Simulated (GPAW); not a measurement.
Write an ASE script for GPAW 26.7.0 that does the following.

```yaml
Task: relaxation of cell and atoms
Functional: revPBE
Potentials_or_basis: the program's PAW data sets (release 1.2.1) made for this functional
Cutoff: 600 eV
Basis: pw
k_mesh: 9 × 9 × 9
Occupations: fermi-dirac, width 0.05 eV
Spin: collinear spin, ferromagnetic start
Starting_moments: "[1.0, 1.0] μB"
Maxiter: 150
Optimizer: FIRE
Fmax: 0.02 eV/Å
Max_steps: 100
Convergence: density=1e-05 forces=0.0001
```

The system is TiNi.

```
Ni Ti
1.0
     2.98807    0.00000    0.00000
     0.00000    2.98807    0.00000
     0.00000    0.00000    2.98807
Ni Ti
1 1
Direct
  0.00000 0.00000 0.00000
  0.50000 0.50000 0.50000
```

The cell comes from a database or a generator and needn't be the stable form of this composition.

One way to write it, as run:

run.py

```python
from ase import Atoms
from ase.filters import FrechetCellFilter
from ase.io import write
from ase.optimize import FIRE
from gpaw import GPAW, PW

atoms = Atoms(['Ni', 'Ti'],
              cell=[[2.98806613, 0.0, 0.0],
                    [0.0, 2.98806613, 0.0],
                    [0.0, 0.0, 2.98806613]],
              scaled_positions=[[0.0, 0.0, 0.0],
                                [0.5, 0.5, 0.5]],
              pbc=True)
atoms.set_initial_magnetic_moments([1.0, 1.0])

calc = GPAW(mode=PW(600),
            xc='revPBE',
            kpts={'size': (9, 9, 9), 'gamma': True},
            occupations={'name': 'fermi-dirac', 'width': 0.05},
            nbands=27,
            convergence={'density': 1e-05, 'forces': 0.0001},
            maxiter=150,
            txt='gpaw.txt')
atoms.calc = calc
opt = FIRE(FrechetCellFilter(atoms), trajectory='relax.traj', logfile='-')
done = opt.run(fmax=0.02, steps=100)
calc.write('gs.gpw')
write('result.traj', atoms)
print('Converged:', done)
print('Cell:', atoms.cell.cellpar().round(4))
print('Volume:', round(atoms.get_volume(), 4))
print(atoms.get_scaled_positions().round(5))
```

Potentials or basis: the program's PAW data sets (release 1.2.1) made for this functional, pw.

Launch:

```console
$ OMP_NUM_THREADS=1 python run.py
```

It gave:

| Quantity | Value |
| --- | --- |
| Relaxed volume | 13.94 Å³/atom |
| Relaxed cell | a = 3.032 Å, b = 3.032 Å, c = 3.032 Å, α = 90.00°, β = 90.00°, γ = 90.00° |
| Space group after relaxing (to 0.05 Å) | Pm-3m (No. 221) |
| Energy gained by relaxing | 14.9 meV/atom |
| Ionic steps | 8 |
| Pressure after relaxing | -0.2 GPa |
| Band gap on the k mesh | none (metal or under the smearing width) |
| Net moment | 0.00 μB per cell |

Caveat: each step starts from the last one's moments, so a moment once lost doesn't come back; the stock nickel data set gives pressures a few GPa off other programs; the real-space grid changes only in steps as the cell moves.

Run time: 4.6 min on 1 thread of Arm Neoverse V1 (shared host), peak memory 0.36 GiB.
